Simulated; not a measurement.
Runs of the program on Yb. Symmetry: P6_3/mmc, No. 194, hexagonal system. The conventional cell has a = 3.880 Å, b = 3.880 Å, c = 6.386 Å, α = 90.00°, β = 90.00°, γ = 120.00°. Around Yb (site symmetry -6m2) lie 12 Yb at 3.88 to 3.90 Å. This isn't the form of Yb at room conditions, which is fcc.

| level | gap on the mesh (eV) | pressure (GPa) | moment (μB) | relaxed volume (Å³/atom) |
| --- | --- | --- | --- | --- |
| PBEsol+D4 | none | 0.0 | 0.00 | 31.23 |
| PBEsol | none | 0.0 | 0.00 | 32.17 |
| PBEsol+D3(BJ)-ATM | none | 0.0 | 0.00 | (a) |
| PBEsol+D3(BJ) | none | 0.0 | 0.00 | 29.10 |

Alike in all rows: task relaxation of cell and atoms; potentials or basis built-in PAW; spin collinear, ferromagnetic start; cell relaxed; k mesh 8 × 8 × 4; cutoff (eV) 420; smearing fermi-dirac 0.05 eV.

**Question.** Estimate the missing entries.

**Answer.** (a) 29.46.

Caveats: the volume moved by over 15 %; the plane-wave basis is chosen anew once the cell has moved, so the energies of steps on either side of that aren't comparable; spin-orbit coupling is left out, which moves the levels of the heavy elements; the PAW data sets come from PBE, with cores solved anew for the run's functional, which leaves a small shift of forces and pressure; the starting moments weren't kept; pairwise dispersion overbinds metals, which lowers pressure and volume (some runs); the electronic state changed during the relaxation (some runs).

A k mesh can miss the band edges, and the runs leave out spin-orbit coupling on Yb.

A gap of «none» marks a metal or a gap under the smearing width.

Time and hardware: 4 timed runs behind this (inputs of 2 atoms) took 3.1 to 3.6 min of wall time each, on 2 threads of Intel Xeon at 2.5 GHz (Skylake/Cascade Lake). Of these: PBEsol+D4 cell relaxation, 3.1 min; PBEsol+D3(BJ) cell relaxation, 3.2 min; PBEsol cell relaxation, 3.6 min. This isn't a like-for-like benchmark. The hosts were shared, so the times are rough. The program was a development build.
